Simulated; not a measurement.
A relaxed cell of ZrO2 is given with its symmetry left out. It was relaxed at this level from a cell as deposited in COD.

Level of theory: DFT PBE, scalar-relativistic, plane waves, PAW. Cutoff 420 eV, Γ-centred mesh, Gaussian smearing, no spin polarisation.

```xyz
6
Lattice="3.6210 0.0000 0.0000 0.0000 3.6210 0.0000 0.0000 0.0000 5.2828" Properties=species:S:1:pos:R:3 pbc="T T T"
Zr    0.0000    0.0000    0.0000
Zr    1.8105    1.8105    2.6414
O     0.0000    1.8105    1.0184
O     0.0000    1.8105    3.6598
O     1.8105    0.0000    1.6230
O     1.8105    0.0000    4.2644
```

Formation energies are uncorrected and refer to the elements' standard structures at the same level (O₂ as a molecule).

Problem. Find its symmetry and describe it.

Solution. P4_2/nmc (No. 137), the tetragonal zirconia type. Conventional cell: a = 3.621 Å, c = 5.283 Å. Zr has 4 O at 2.08 Å and 4 O at 2.43 Å; around O lie 2 Zr at 2.08 Å, 2 Zr at 2.43 Å and 6 O at 2.63–2.64 Å.

Problem. What is its formation energy per atom?

Solution. −3.384 eV/atom.

Problem. Is it a metal?

Solution. No, the gap on the 6×6×4 mesh is 4.06 eV.

The last run used a 6×6×4 mesh (in the run's order of axes) for its 6-atom cell and Gaussian smearing of 0.02 eV. Kohn–Sham gaps at this level usually fall short of measured ones. Symmetry constrained the relaxation, so the result can be a saddle point. Another cell of ZrO2 relaxed alike, in Pca2_1 (a cell as deposited in COD), lies 13 meV/atom lower, so this cell isn't the stable form at this level.

Wall times, where recorded: PBE single point (6 atoms), 2.1 s; PBE cell relaxation (3 runs, 6 to 12 atoms), 11 to 92 s each. They ran on one thread of Intel Xeon Platinum 8488C (Sapphire Rapids). Launch command: `dft run input.yaml --threads 1 --pin off --max-ram 2560MiB --backend cpu --events-out ev --progress --plain --runs-dir out`. This isn't a like-for-like benchmark. The hosts were shared with other jobs. The program was a development build.
